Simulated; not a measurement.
## Cu under changes of volume

One of the cells (11.436 Å³/atom); the others are scaled copies at fixed shape and fractional positions:

```
Cu
1.0
     2.53410    0.00000    0.00000
    -1.26705    2.19459    0.00000
     0.00000    0.00000    4.11257
Cu
2
Direct
  0.66667 0.33333 0.75000
  0.33333 0.66667 0.25000
```

This isn't the form of Cu at room conditions, which is fcc.

- Program: an electronic-structure code
- Functional: r2SCAN
- Potentials or basis: all-electron LAPW, scalar-relativistic
- Cutoff: 304 eV (chosen from the basis error)
- Basis error allowed: 0.001 eV/atom
- k mesh: 12 × 12 × 7
- Occupations: fermi-dirac, width 0.05 eV
- Spin: no spin polarisation

```tsv
volume (Å³/atom)	energy over the lowest point (meV/atom)	pressure (GPa)
10.749	24.63	11.9
10.978	10.76	7.6
11.207	?	?
11.436	0.00	0.3
11.664	1.80	-2.8
11.893	7.76	-5.5
12.122	17.34	-7.8
```

**Question.** What does the run at 11.207 Å³/atom give?

**Answer.** Energy over the lowest point 2.78 meV/atom; pressure 3.7 GPa.

Worked out: A Birch-Murnaghan fit of order 3 (a polynomial in V^(-2/3)) to the other rows has its minimum at 11.45 Å³/atom with B0 = V·E''(V) = 160 GPa and B' = 4.9 at fixed shape and positions, which overstates the stiffness. It gives 2.77 meV/atom at 11.207 Å³/atom, against the run's 2.78, and -dE/dV = 3.7 GPa, against 3.7.

Energies are extrapolated to zero smearing.

Time and hardware: 7 timed runs behind this (r2SCAN single point; inputs of 2 atoms) needed 13 to 14 s of wall time each (median 14 s), on one thread of Arm Neoverse V2. Launch command: `dft run input.yaml --threads 1 --pin off --max-ram 3072MiB --backend cpu --events-out ev --progress --plain --runs-dir out`. The hosts were shared, and the program was a development build.
